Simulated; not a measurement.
A run of the program is set up as follows.

The input input:

```
crystal:
  lattice:
    - [4.15045226, 0.0, 0.0]
    - [0.0, 4.15045226, 0.0]
    - [0.0, 0.0, 5.96197231]
  atoms:
    - { symbol: Cd, position: [0.0, 0.0, 0.0] }
    - { symbol: Se, position: [0.5, 0.0, 0.27392259] }
    - { symbol: Se, position: [0.0, 0.5, 0.72607741] }
    - { symbol: Zn, position: [0.5, 0.5, 0.5] }
hamiltonian:
  xc: { exchange: pbe, correlation: pbe, exx: { coeff: 0.2, omega: 0.2 } }
  pseudopotentials: { kind: paw }
kpoints:
  mp_grid: { grid: [4, 4, 3] }
scf:
  occupations: { method: fermi_dirac, width: 0.05 }
output:
  forces: true
  stress: true
  eigenvalues: true
  write_density: true
  write_potential: true
  elf: true
  volumetric_format: npy
```

**Question.** Estimate the largest force.

**Answer.** 0.083 eV/Å.

**Question.** Predict the pressure.

**Answer.** 0.8 GPa.

**Question.** Predict the band gap on the k mesh.

**Answer.** 1.60 eV, direct.

Stress tensor (GPa, compression positive):
```
0.94 0.00 0.00
0.00 0.94 0.00
0.00 0.00 0.61
```

Caveat: odd divisions of the mesh miss points on the zone boundary, where band edges often lie, so the gap on the mesh can be too wide; the PAW data sets come from PBE, with cores solved anew for the run's functional, which leaves a small shift of forces and pressure; the thresholds are loose for stress.

A run of the calculation behind this (4 atoms in its input) needed 86 s on 2 threads of Intel Xeon at 2.7 GHz, with a peak memory of 1.8 GiB. Command: `dft run input.yaml --threads 2 --pin off --max-ram 5632MiB --backend cpu --events-out ev --progress --plain --runs-dir out`. The host was shared, so the time is rough. The program was a development build.
